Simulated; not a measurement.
**LiO under changes of volume**

One of the cells (8.175 Å³/atom); the others are scaled copies at fixed shape and fractional positions:

```
O Li
1.0
     2.53812    0.00000    0.00000
     0.00000    2.53812    0.00000
     0.00000    0.00000    2.53812
O Li
1 1
Direct
  0.00000 0.00000 0.00000
  0.50000 0.50000 0.50000
```

The cell comes from a database or a generator and needn't be the stable form of this composition.

| Quantity | Value |
| --- | --- |
| Program | unnamed code |
| Functional | PBE |
| Potentials or basis | built-in PAW |
| Cutoff | 420 eV (not typed: the program's choice for these potentials) |
| k mesh | 10 × 10 × 10 |
| Occupations | fermi-dirac, width 0.05 eV |
| Spin | no spin polarisation |

| volume (Å³/atom) | energy over the lowest point (meV/atom) | pressure (GPa) |
| --- | --- | --- |
| 7.685 | 0.00 | 0.6 |
| 7.848 | ? | ? |
| 8.012 | 2.62 | -2.8 |
| 8.175 | 6.40 | -4.3 |
| 8.339 | 11.51 | -5.6 |
| 8.502 | 17.97 | -6.8 |
| 8.666 | 25.55 | -7.9 |

Task: What does the run at 7.848 Å³/atom give?

Result: Energy over the lowest point 0.39 meV/atom; pressure -1.2 GPa.

Worked out: A Birch-Murnaghan fit of order 3 (a polynomial in V^(-2/3)) to the other rows has its minimum at 7.73 Å³/atom with B0 = V·E''(V) = 87 GPa and B' = 3.9. It gives 0.44 meV/atom at 7.848 Å³/atom, against the run's 0.39, and -dE/dV = -1.3 GPa, against -1.2.

Energies are extrapolated to zero smearing.

Caveats: an odd number of electrons without spin polarisation forces a metal; a magnetic or distorted state may lie lower.

Timing: 7 timed runs behind this (PBE single point; inputs of 2 atoms) took 0.49 to 1.2 s of wall time each (median 0.67 s), on 2 threads of Arm Neoverse V1. Launch command: `dft run input.yaml --threads 2 --pin off --max-ram 5120MiB --backend cpu --events-out ev --progress --plain --runs-dir out`. The hosts were shared, and the program was a development build.
